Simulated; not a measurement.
Free-standing chains of the atoms of ZrN, named by their start (strip: triangular double chain, ladder: square double chain); atoms and period are relaxed, and energies count from relaxed bulk ZrN (Fm-3m, 12.13 Å³/atom, gap on the mesh 0.00 eV).

Computed with DFT PBE, scalar-relativistic, plane waves, PAW.

Cutoff 420 eV; k points 1×1×17 on the computed 2-atom cell (Γ-centred); Gaussian smearing, width 0.05 eV; collinear spin from starting moments 1.5 0.5 μB.

Start (zigzag chain):

```yaml
crystal:
  lattice:
    - [9.90000, 0.00000, 0.00000]
    - [0.00000, 9.30000, 0.00000]
    - [0.00000, 0.00000, 3.72175]
  atoms:
    - { symbol: Zr, position: [0.45301, 0.50000, 0.00000] }
    - { symbol: N, position: [0.54699, 0.50000, 0.50000] }
```

Question: Give the relaxed structure and its energy.

Answer: The free energy falls by 275 meV/atom.

- excess energy (eV per host atom): 2.475
- period (Å): 3.352
- gap on the mesh (eV): 0
- highest filled level or Fermi level under vacuum (eV): 4.11
- size of the moment (μB per cell): 0.06

Relaxed structure:
```
Zr N
1.0
     9.90000    0.00000    0.00000
     0.00000    9.30000    0.00000
     0.00000    0.00000    3.35153
Zr N
1 1
Direct
  0.45169 0.50000 0.00000
  0.54831 0.50000 0.50000
```

Each run keeps its start's symmetry and one magnetic start, so lower states can exist.

The run took 78 s on 2 threads of Intel(R) Xeon(R) Platinum 8488C (Sapphire Rapids) (shared host), peak memory 0.66 GiB.